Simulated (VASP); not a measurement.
Runs of VASP 6.6.1 on TePd. It takes space group P6_3/mmc (No. 194, hexagonal). The conventional cell has a = 4.159 Å, b = 4.159 Å, c = 5.612 Å, α = 90.00°, β = 90.00°, γ = 120.00°. Te (site symmetry -6m2) is surrounded by 6 Pd at 2.78 Å. Pd (site symmetry -3m) has 6 Te at 2.78 Å and 2 Pd at 2.81 Å as nearest neighbours. 

```tsv
task	level	potentials or basis	spin	cell	cutoff (eV)	k mesh for the DOS	occupations for the DOS	pressure (GPa)
band structure	r2SCAN	VASP PAW PBE potentials, release 64 (Te, Pd)	off	as given	520	-	-	3.9
relaxation of cell and atoms	PBEsol	VASP PAW PBE potentials, release 64 (Te, Pd)	off	relaxed	600	-	-	0.0
band structure	LDA	VASP PAW LDA potentials, release 64 (Te, Pd)	off	as given	520	-	-	-2.6
band structure	PBE	VASP PAW PBE potentials, release 64 (Te, Pd)	off	as given	520	-	-	(a)
band structure	PBE	VASP PAW PBE potentials, release 64 (Te, Pd)	SOC, no magnetisation	as given	520	-	-	5.4
```

Alike in all rows: k mesh 12 × 12 × 7; smearing methfessel-paxton 0.1 eV.

Q: Estimate the missing entries.

A: (a) 5.3.

Caveats: the PAW data sets were made with another functional, which shifts forces and pressure a little (some runs).

Time and hardware: 5 timed runs behind this (inputs of 4 atoms) needed 36 s to 3.4 min of wall time each (median 39 s), on 4 MPI ranks of Intel Xeon 6975P-C (Granite Rapids). For example: LDA band structure, 36 s; PBE band structure with spin-orbit coupling, 3.4 min. This isn't a like-for-like benchmark. The hosts were shared with other jobs, which can slow a run.
